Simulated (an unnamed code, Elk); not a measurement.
Code against code: ThAs (Fm-3m)

```xyz
2
Lattice="0.0000 2.9860 2.9860 2.9860 0.0000 2.9860 2.9860 2.9860 0.0000" Properties=species:S:1:pos:R:3 pbc="T T T"
Th    0.0000    0.0000    0.0000
As    2.9860    2.9860    2.9860
```

Cell and positions are as listed in the database, not relaxed. Both programs use LDA, scalar-relativistic bands, a 8×8×8 mesh for the density and a 16×16×16 mesh for the levels. Elk 11.2.3 with local patches: APW+lo, RKmax 7.5, extra and conduction local orbitals on the fine mesh. The unnamed code: LAPW with a basis error target of 1 meV/atom.

**Question.** How do the interband spectra along x compare, as means of ε₂ over windows of 3 eV (independent particles; Gaussian lines of σ = 0.15 eV in the unnamed code, Lorentzian lines of half width 0.11 eV in Elk)?

**Answer.** 

```tsv
window (eV)	Elk	unnamed code	unnamed code/Elk
3 to 6	11.04	11.40	1.03
6 to 9	6.32	6.50	1.03
9 to 12	1.11	1.00	0.90
12 to 15	1.15	1.15	1.00
15 to 18	0.50	0.45	0.90
18 to 21	1.18	1.17	1.00
21 to 24	1.55	1.62	1.04
```

Lorentzian tails move some weight between windows, most of all next to a gap or a strong peak.

**Question.** And the Drude plasma energy along x?

**Answer.** Elk's sum at the mesh points (smearing 0.11 eV) gives 5.10 eV, the unnamed code's at the mesh points (smearing 0.027 eV) 4.84 eV, and a sum over the unnamed code's slopes with each state quadratic over its cell 5.34 eV. Sums at mesh points hang on mesh and smearing, so their spread is mostly sampling and not basis.

Caveats: no spin-orbit coupling on heavy atoms; these sums move with the mesh, by several per cent and more for small sheets.

Wall times with 2 atoms in the input: LDA band structure in the unnamed code, 3.2 min on one thread of Arm Neoverse V1. The times give a sense of scale. The hosts were shared with other jobs. The unnamed code was a development build.
